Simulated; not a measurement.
Debugging an SCF with some post-processing of BaZrO3, space group Pm-3m (Python API).

`bazro3.py`
```python
"""One SCF of BaZrO3 and its post-processing."""

from collections import Counter
from collections import defaultdict
from pathlib import Path

import dft as az
from ase import Atoms
import numpy as np
from pymatgen.core import Structure
from scipy.ndimage import map_coordinates


def main() -> None:
    atoms = Atoms(
        ["Ba", "Zr", "O", "O", "O"],
        scaled_positions=[
            (0.0, 0.0, 0.0),
            (0.5, 0.5, 0.5),
            (0.0, 0.5, 0.5),
            (0.5, 0.0, 0.5),
            (0.5, 0.5, 0.0),
        ],
        cell=[
            (4.19134, 0.0, 0.0),
            (0.0, 4.19134, 0.0),
            (0.0, 0.0, 4.19134),
        ],
        pbc=True,
    )
    cell = az.Crystal.from_ase(atoms)

    model = (
        cell.calculation()
        .functional("pbe")
        .pseudopotentials("paw")
        .basis(510)
        .kpoints(mesh=(4, 4, 4))
        .occupations("Fixed")
        .density_of_states(energy_step=0.05, projected=True)
        .density()
        .electron_localization_function()
        .output_files(volumetric_format="npy")
    )
    outcome = model.run(threads=1)
    data = outcome.report()

    print("%-22s %14.5f eV" % ("F = E - TS", data["free_energy_ev"]))
    print("%-22s %14.5f eV" % ("E", data["internal_energy_ev"]))
    print("%-22s %14.5f eV" % ("Harris-Foulkes", data["harris_foulkes_ev"]))
    print("%-22s %14.5f eV" % ("Fermi level", data["fermi_energy_ev"]))

    dos = outcome.density_of_states()
    energy = np.asarray(dos.energies_ev) - dos.fermi_ev
    projected = outcome.projected_density_of_states()
    by_shell = defaultdict(float)
    for site in projected.sites:
        for shell in site.shells:
            for part in shell.curves:
                by_shell[f"{site.species} {'spdf'[shell.l]}"] += np.sum(part.g_bin_mean_per_ev, axis=0)
    print("E - E_F  " + " ".join(f"{name:>7s}" for name in by_shell))
    for e in np.arange(-8, 8 + 0.1, 1.0):
        print(f"{e:7.1f}  " + " ".join(f"{np.interp(e, energy, curve):7.3f}" for curve in by_shell.values()))

    final = Structure(outcome.lattice.cell_ang, [s.symbol for s in outcome.lattice.sites], [s.position_frac for s in outcome.lattice.sites])
    # first shell of each atom, within 15 % of its shortest distance
    shortest = {}
    for site, neighbours in zip(final, final.get_all_neighbors(5.0)):
        for other in neighbours:
            pair = "-".join(sorted((site.specie.symbol, other.specie.symbol)))
            shortest[pair] = min(shortest.get(pair, 9e9), other.nn_distance)
    for pair, distance in sorted(shortest.items(), key=lambda item: item[1]):
        print(f"shortest {pair:6s} {distance:.4f} A")

    # ELF is 0.5 in a uniform gas and nears 1 where pairs localise
    folder = Path(outcome.write_results("elf"))
    elf = np.load(folder / "elf.npy")
    peak = np.unravel_index(elf.argmax(), elf.shape)
    print(f"largest ELF {elf.max():.3f} at grid fractions", np.round(np.array(peak) / elf.shape, 3))
    for level in (0.2, 0.5, 0.7, 0.8, 0.9):
        print(f"share of the cell with ELF over {level}: {np.mean(elf > level):.3f}")

    # the grid holds the pseudo-density, which differs from the true one inside the cores
    rho = outcome.density()
    total = sum(channel.density_e_per_ang3 for channel in rho.channels[:2])
    grid_cell = np.asarray(rho.fft_grid_basis) @ outcome.lattice.cell_ang
    partner = min(final.get_neighbors(final[0], 5.0), key=lambda n: n.nn_distance)
    line = np.linspace(final[0].coords, partner.coords, 11)
    points = (line @ np.linalg.inv(grid_cell)) * rho.dims
    values = map_coordinates(total, points.T, order=3, mode="grid-wrap")
    print(f"from {final[0].specie} to {partner.specie}, {partner.nn_distance:.3f} A")
    for t, value in zip(np.linspace(0, partner.nn_distance, 11), values):
        print(f"{t:7.3f} A  {value:9.4f} e/A^3")

    print(final)


if __name__ == "__main__":
    main()
```

```console
$ python bazro3.py
Traceback (most recent call last):
  File "bazro3.py", line 99, in <module>
    main()
    ~~~~^^
  File "bazro3.py", line 46, in main
    data = outcome.report()
TypeError: 'dict' object is not callable
$ echo $?
1
```

What is wrong, and how is it mended?

The fault: report is a dict, not a method. Mended:

```diff
--- before
+++ after
@@ -45,3 +45,3 @@
     outcome = model.run(threads=1)
-    data = outcome.report()
+    data = outcome.report
```

The mended script runs so:

```console
$ python bazro3.py
F = E - TS               -11844.67756 eV
E                        -11844.67756 eV
Harris-Foulkes           -11844.67756 eV
Fermi level                   9.83306 eV
E - E_F     Ba s    Ba p    Zr s    Zr p    Zr d     O s     O p
   -8.0    0.000   0.000   0.000   0.000   0.000   0.000   0.000
   -7.0    0.000   0.000   0.000   0.000   0.000   0.000   0.000
   -6.0    0.000   0.000   0.000   0.000   0.000   0.000   0.000
   -5.0    0.000   0.000   0.000   0.000   0.000   0.000   0.000
   -4.0    0.000   0.000   0.000   0.000   0.000   0.000   0.000
   -3.0    0.112   0.045   0.084   0.024   0.665   0.017   2.478
   -2.0    0.028   0.127   0.057   0.064   0.926   0.034   5.779
   -1.0    0.026   0.063   0.007   0.002   0.056   0.022   3.900
    0.0    0.000   0.000   0.000   0.000   0.000   0.000   0.123
    1.0    0.000   0.000   0.000   0.000   0.000   0.000   0.000
    2.0    0.000   0.000   0.000   0.000   0.000   0.000   0.000
    3.0    0.000   0.000   0.000   0.000   0.000   0.000   0.000
    4.0    0.001   0.000   0.000   0.000   0.662   0.000   0.051
    5.0    0.027   0.003   0.012   0.000   1.931   0.006   0.424
    6.0    0.119   0.006   0.053   0.001   1.612   0.025   0.553
    7.0    0.122   0.007   0.134   0.000   0.986   0.097   0.427
    8.0    0.000   0.000   0.000   0.000   0.000   0.000   0.000
shortest O-Zr   2.0957 A
shortest Ba-O   2.9637 A
shortest O-O    2.9637 A
shortest Ba-Zr  3.6298 A
shortest Ba-Ba  4.1913 A
shortest Zr-Zr  4.1913 A
largest ELF 0.882 at grid fractions [0.    0.    0.219]
share of the cell with ELF over 0.2: 0.526
share of the cell with ELF over 0.5: 0.338
share of the cell with ELF over 0.7: 0.215
share of the cell with ELF over 0.8: 0.115
share of the cell with ELF over 0.9: 0.000
from Ba to O, 2.964 A
  0.000 A     0.1863 e/A^3
  0.296 A     0.6079 e/A^3
  0.593 A     1.3723 e/A^3
  0.889 A     1.0630 e/A^3
  1.185 A     0.3923 e/A^3
  1.482 A     0.1486 e/A^3
  1.778 A     0.1744 e/A^3
  2.075 A     0.5023 e/A^3
  2.371 A     1.9531 e/A^3
  2.667 A     5.7882 e/A^3
  2.964 A     7.6497 e/A^3
Full Formula (Ba1 Zr1 O3)
Reduced Formula: BaZrO3
abc   :   4.191340   4.191340   4.191340
angles:  90.000000  90.000000  90.000000
pbc   :       True       True       True
Sites (5)
  #  SP      a    b    c
---  ----  ---  ---  ---
  0  Ba    0    0    0
  1  Zr    0.5  0.5  0.5
  2  O     0    0.5  0.5
  3  O     0.5  0    0.5
  4  O     0.5  0.5  0
```

Caveats:
- Total energies depend on the potentials; only differences at equal settings carry meaning. A total without «per atom» is that of the cell as typed.
- Spin is left out of this run.
- Semilocal gaps usually lie well under measured ones.
- The Fermi level of a run with fixed occupations marks the highest occupied state on its mesh, not mid-gap.
- The zero of the levels is a convention of the potentials, so an absolute Fermi energy is no work function.
- Projections exist only for the shells that the potentials hold, some of them semicore, and samples at single energies can miss narrow peaks.
- The empty d shell of the heavier alkali and alkaline-earth atoms, which makes much of a conduction band, may have no channel.
- The crystal has a gap of about 3.23 eV on the mesh; bins of finite width blur the band edges.
- Grid values close to the nuclei reflect the PAW or pseudopotential construction, not the all-electron fields.
- The structure is a deposited one; some such entries were measured under pressure or heat, so a shift against it needn't be the functional's error alone.
- The computed bands are complete only to about 4.7 eV above the Fermi level; beyond that the density of states is undercounted.
- Run time: 2.2 s on 1 thread of Arm Neoverse V2 (shared host), peak memory 0.44 GiB.

(Lines on the test bed's own set-up are left out of the output.)
